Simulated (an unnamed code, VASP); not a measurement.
## Two plane-wave programs on AlN

INCAR

```
  PREC = Accurate
  ENCUT = 600
  EDIFF = 1E-7
  ISMEAR = 0
  SIGMA = 0.02
  LREAL = F
  LASPH = T
  NELM = 60
  ALGO = Normal
  ISIF = 3
  LWAVE = F
  LCHARG = F
  GGA = CA
  IBRION = 2
  NSW = 70
  EDIFFG = -0.005
```

File KPOINTS:

```
regular mesh
0
Gamma
  9 9 6
```

Contents of POSCAR:

```
AlN
1.0
    3.1302279165      0.0000000000      0.0000000000
   -1.5651139583      2.7108568953      0.0000000000
    0.0000000000      0.0000000000      5.0181059732
Al N
2 2
Direct
    0.3333333333      0.6666666667      0.0002300922
    0.6666666667      0.3333333333      0.5002300922
    0.3333333333      0.6666666667      0.3817699078
    0.6666666667      0.3333333333      0.8817699078
```

Input for the unnamed code:

```yaml
crystal:
  lattice:
    - [3.1302279165, 0.0, 0.0]
    - [-1.5651139583, 2.7108568953, 0.0]
    - [0.0, 0.0, 5.0181059732]
  atoms:
    - { symbol: Al, position: [0.3333333333, 0.6666666667, 0.0002300922] }
    - { symbol: Al, position: [0.6666666667, 0.3333333333, 0.5002300922] }
    - { symbol: "N", position: [0.3333333333, 0.6666666667, 0.3817699078] }
    - { symbol: "N", position: [0.6666666667, 0.3333333333, 0.8817699078] }
basis:
  ecutwfc: 420
kpoints:
  mp_grid: { grid: [9, 9, 6] }
hamiltonian:
  xc: lda
scf:
  occupations: { method: gaussian, width: 0.02 }
output:
  forces: true
  stress: true
  eigenvalues: true
relax:
  adjacent_minimum: "off"
  f_tol: 0.005
  max_steps: 50
  cell: { stress_tol: 0.05 }
```

Alike in both runs: task relaxation of cell and atoms; functional LDA; k mesh 9 × 9 × 6; occupations gaussian, width 0.02 eV; no spin polarisation.

```csv
,VASP,unnamed code
version,VASP 6.6.1,unnamed code
potentials or method,"VASP PAW LDA potentials, release 64 (Al, N)","scalar-relativistic, plane waves, PAW"
plane-wave cutoff (eV),600,420
valence electrons in the cell,16,16
```

|  | VASP | unnamed code | unnamed code less VASP |
| --- | --- | --- | --- |
| gap on the k mesh at the Fermi level, each at its own relaxed structure (eV) | 4.40 | 4.42 | +0.013 |
| relaxed volume (Å³/atom) | 10.24 | 10.21 | -0.026 |
| relaxed cell length with the largest relative difference (Å) | 4.948 | 4.943 | -0.0053 |
| energy change over the relaxation (meV/atom) | -10 | -11 | -1.2 |

Caveats: an odd mesh through Γ misses points on the zone boundary, where band edges often lie. LDA usually gives volumes a few per cent too small.

Run times:

|  | unnamed code | VASP |
| --- | --- | --- |
| wall time | 20 s | not given |
| run on | 1 thread | 1 core |
| processor | Arm Neoverse V2 | AMD EPYC 7R43 (Zen 3) |
| launch command | `dft run input.yaml --threads 1 --pin off --max-ram 2560MiB --backend cpu --events-out ev --progress --plain --runs-dir out` | `mpirun -np 1 vasp_std > vasp.out` |

Each time is that of a single run on a host shared with other jobs, which can slow it. The unnamed code's time covers its whole relaxation, of 7 steps. The unnamed code was a development build.
